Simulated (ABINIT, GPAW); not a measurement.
Given: the input of a run of GPAW 26.7.0 (ASE script) on MoW. The cell comes from a database or a generator and needn't be the stable form of this composition.

The input run.py:

```python
from ase import Atoms
from ase.dft.bandgap import bandgap
from ase.io import write
from ase.units import Bohr, GPa
from gpaw import GPAW, PW, setup_paths
from gpaw.elf import elf_from_dft_calculation

setup_paths.insert(0, '.')

atoms = Atoms(['W', 'Mo'],
              cell=[[1.5792827, -2.23429939, 0.0],
                    [1.5792827, 2.23429939, 0.0],
                    [0.0, 0.0, 4.48659404]],
              scaled_positions=[[0.5, 0.5, 0.5],
                                [0.0, 0.0, 0.0]],
              pbc=True)

calc = GPAW(mode=PW(600),
            xc='PBEsol',
            kpts={'size': (10, 10, 6), 'gamma': True},
            occupations={'name': 'fermi-dirac', 'width': 0.05},
            nbands=27,
            convergence={'density': 1e-05, 'energy': 1e-05},
            maxiter=150,
            txt='gpaw.txt')
atoms.calc = calc
energy = atoms.get_potential_energy()
forces = atoms.get_forces()
stress = atoms.get_stress()
calc.write('gs.gpw')
write('result.traj', atoms)
print(f'Energy: {energy:.6f} eV')
print('Forces (eV/A):')
print(forces.round(4))
print('Stress (GPa):', (stress / GPa).round(3))
print('Fermi level:', round(calc.get_fermi_level(), 4), 'eV')
print(f'Gap: {bandgap(calc)[0]:.4f} eV, direct: {bandgap(calc, direct=True)[0]:.4f} eV')

# fields on the real-space grid
write('density.cube', atoms, data=calc.get_pseudo_density() * Bohr**3)
write('potential.cube', atoms, data=calc.get_electrostatic_potential())
write('elf.cube', atoms, data=elf_from_dft_calculation(calc).data)
```

Potentials or basis: PAW data sets generated in the run's folder for this functional, pw.

Command:

```bash
$ gpaw-setup -f PBEsol Mo W
$ OMP_NUM_THREADS=1 python run.py
```

Question: Set up the same calculation for ABINIT 10.8.3 (patched build). Potentials or basis there: PseudoDojo NC SR PBEsol v0.4.1 standard, cutoff 1088 eV.

Answer: As run (cutoffs and basis follow the program's own potentials, and thresholds, step limits or extra output files can differ):

The input run.abi:

```
# Pseudopotentials
pp_dirpath "./"
pseudos "W.upf, Mo.upf"

# Structure
acell 3*1.0
rprim
     2.9844117764    -4.2222139275     0.0000000000
     2.9844117764     4.2222139275     0.0000000000
     0.0000000000     0.0000000000     8.4784339680
ntypat 2
znucl 74 42
natom 2
typat 1 2
xcart
     1.5792827000     0.0000000000     2.2432970200
     0.0000000000     0.0000000000     0.0000000000 Angstrom
chkprim 0
chksymtnons 0
tolsym 1.0e-6

# Plane-wave basis
ecut 1088.455450 eV

# k points
kptopt 1
ngkpt 10 10 6
nshiftk 1
shiftk 0.0 0.0 0.0

# Exchange and correlation
ixc -116133

# Bands and occupations
nband 18
occopt 3
tsmear 0.05 eV

# SCF cycle
nstep 100
tolvrs 1.0e-10

# Output
iomode 3
prtwf 0
prtden 0
prteig 0
prtebands 0
enunit 1
```

Potentials or basis: PseudoDojo NC SR PBEsol v0.4.1 standard.

The run is started by

```bash
$ abinit run.abi > log 2>&1
```

Both were run:

|  | GPAW | ABINIT |
| --- | --- | --- |
| Pressure | -6.1 GPa | -5.5 GPa |

Pressure is positive in compression.

Wall time with 2 atoms in the input: PBEsol single point in GPAW, 55 s on one thread of Arm Neoverse V2. Time covers all that its run computed. The hosts were shared, so the times are rough.
